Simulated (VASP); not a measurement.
Write the native input for VASP 6.6.1 that does the following.

```
Task                   : relaxation of cell and atoms
Functional             : PBEsol
Potentials or basis    : VASP PAW PBE potentials, release 64 (Ti_sv, Ru_pv)
Cutoff                 : 600 eV
k mesh                 : 14 × 14 × 14
Occupations            : fermi-dirac, width 0.15 eV
Spin                   : no spin polarisation
Dipole correction      : no
Further INCAR settings : ALGO = Fast; EDIFF = 1e-06; IBRION = 2; EDIFFG = -0.001; NSW = 80; ISIF = 3
```

The structure of TiRu lies in POSCAR:

```
TiRu
1.0
    3.0459749470      0.0000000000      0.0000000000
    0.0000000000      3.0459749470      0.0000000000
    0.0000000000      0.0000000000      3.0459749470
Ti Ru
1 1
Direct
    0.5000000000      0.5000000000      0.5000000000
    0.0000000000      0.0000000000      0.0000000000
```

The cell isn't the ideal one: cell and atoms relaxed tightly for response.

The input as run:

INCAR

```
SYSTEM = TiRu
ALGO     = Fast           ! electronic algorithm
EDIFF    = 1E-6           ! SCF threshold, eV
EDIFFG   = -0.001         ! ionic threshold
ENCUT    = 600            ! plane-wave cutoff, eV
GGA      = PS             ! functional
IBRION   = 2              ! ionic algorithm
ISIF     = 3              ! what is computed and relaxed
ISMEAR   = -1             ! smearing method
LASPH    = .True.         ! aspherical terms in the spheres
LCHARG   = .False.        ! write CHGCAR
LREAL    = .False.        ! projectors in reciprocal space
LWAVE    = .False.        ! write WAVECAR
NELM     = 100            ! most SCF steps
NSW      = 80             ! ionic steps
PREC     = Accurate       ! precision mode
SIGMA    = 0.15           ! smearing width, eV
```

KPOINTS

```
k-points
0
Gamma
  14 14 14
  0 0 0
```

Potentials or basis: VASP PAW PBE potentials, release 64 (Ti_sv, Ru_pv).

Run with:

```sh
$ cat potpaw_PBE.64/Ti_sv/POTCAR potpaw_PBE.64/Ru_pv/POTCAR > POTCAR
$ mpirun -np 1 vasp_std > vasp.out
```

It gave:

| Item | Value |
| --- | --- |
| Relaxed volume | 14.12 Å³/atom |
| Relaxed cell | a = 3.045 Å, b = 3.045 Å, c = 3.045 Å, α = 90.00°, β = 90.00°, γ = 90.00° |
| Space group after relaxing (to 0.05 Å) | Pm-3m (No. 221) |
| Energy gained by relaxing | 0.0 meV/atom |
| Ionic steps | 23 |
| Pressure after relaxing | 0.0 GPa |
| Band gap on the k mesh | none (metal or under the smearing width) |

Caveat: the PAW data sets were made with another functional, which shifts forces and pressure a little.

Wall time 2.1 min on 1 thread of Intel(R) Xeon(R) 6975P-C (Granite Rapids) (shared host), peak memory 0.2 GiB.
